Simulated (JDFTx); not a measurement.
The system is TaSe2.

```xyz
3
Lattice="3.5098 0.0000 0.0000 -1.7549 3.0396 0.0000 0.0000 0.0000 6.5996" Properties=species:S:1:pos:R:3 pbc="T T T"
Ta    0.0000    0.0000    0.0000
Se    0.0000    2.0264    1.6275
Se    1.7549    1.0132    4.9721
```

The cell is a database's computed one.

| Property | Result |
| --- | --- |
| Program | JDFTx 1.7.0 (patched build) |
| Task | single point |
| Functional | PBE |
| Potentials or basis | PseudoDojo-SR-PBE-0.5-standard |
| Cutoff | 1170 eV |
| Density cutoff | 9361 eV |
| k mesh | 9 × 9 × 4 |
| Occupations | fermi-dirac, width 0.05 eV |
| Spin | no spin polarisation |

On this cell: pressure 1.3 GPa; largest force 0.310 eV/Å; band gap on the k mesh none (metal or under the smearing width).

The same run follows on a disturbed copy (atoms moved at random, drawn with an rms of 0.05 Å):

```
Ta Se
1.0
     3.50985    0.00000    0.00000
    -1.75492    3.03962    0.00000
     0.00000    0.00000    6.59960
Ta Se
1 2
Cartesian
  -0.0434 -0.0292 -0.0185
  -0.0482 2.0624 1.6143
  1.7540 1.0177 4.9785
```

What changes?

The energy (extrapolated to zero smearing) moves by +7.7 meV/atom; pressure 2.1 GPa; largest force 0.667 eV/Å; band gap on the k mesh none (metal or under the smearing width).

Forces on the atoms (eV/Å):
```
Ta   0.121  0.296  0.310
Se   0.104 -0.239  0.315
Se  -0.225 -0.057 -0.625
```

Stress tensor (GPa, compression positive):
```
 1.46 -0.48  1.18
-0.48  1.02 -0.67
 1.18 -0.67  3.79
```

Caveats: this functional lacks dispersion, which binds the layers, so the pressure and a relaxed spacing across them are unreliable (some runs).

Cost: of two timed runs behind this (PBE single point; inputs of 3 atoms), the shorter took 5.9 min of wall time and the longer 21 min, on one thread of Intel Xeon Platinum 8488C (Sapphire Rapids). Launch command: `jdftx -c 1 -i TaSe2.in -o TaSe2.out`. The hosts were shared, so the times are rough.
